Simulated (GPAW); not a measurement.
# Moving the Hubbard U on Ta d in TaSeS

```xyz
3
Lattice="3.4333 0.0000 0.0000 -1.7167 2.9733 0.0000 0.0000 0.0000 6.3999" Properties=species:S:1:pos:R:3 pbc="T T T"
Ta    0.0000    0.0000    0.0678
Se    1.7167    0.9911    4.7610
S     0.0000    1.9822    1.5712
```

The cell comes from a database or a generator and needn't be the stable form of this composition.

Kept alike: task band structure; functional PBEsol; k mesh 9 × 9 × 4; occupations fermi-dirac, width 0.05 eV; no spin polarisation. Program: GPAW, PAW data sets generated for this functional, cutoff 600 eV. The mesh is that of the run's cell of 3 atoms. No spin-orbit coupling.

| Hubbard U on Ta d, U (eV) | pressure (GPa) |
| --- | --- |
| 0 | -4.23 |
| 1 | -3.48 |
| 2 | -2.70 |
| 3 | -1.88 |
| 4 | -1.02 |
| 6 | 0.80 |
| 8 | 2.80 |

Pressure is positive in compression; the values hold the error of the finite cutoff, so their zero can differ a little from the energy's minimum. U acts here on a shell without spin polarisation. For a metal such a mesh leaves the last digits unconverged. How U acts hangs on the program's projectors.

The pressure rises from -4.23 to 2.80 GPa between 0 and 8 eV. U localises the shell and weakens its bonds, so the cell pushes outwards.

Wall time of the runs with 3 atoms in the input: PBEsol band structure, 1.7 min; PBEsol+U band structure (6 runs), 1.8 to 2.1 min each. They ran on one thread of Arm Neoverse V1. This isn't a like-for-like benchmark. The hosts were shared, so the times are rough.
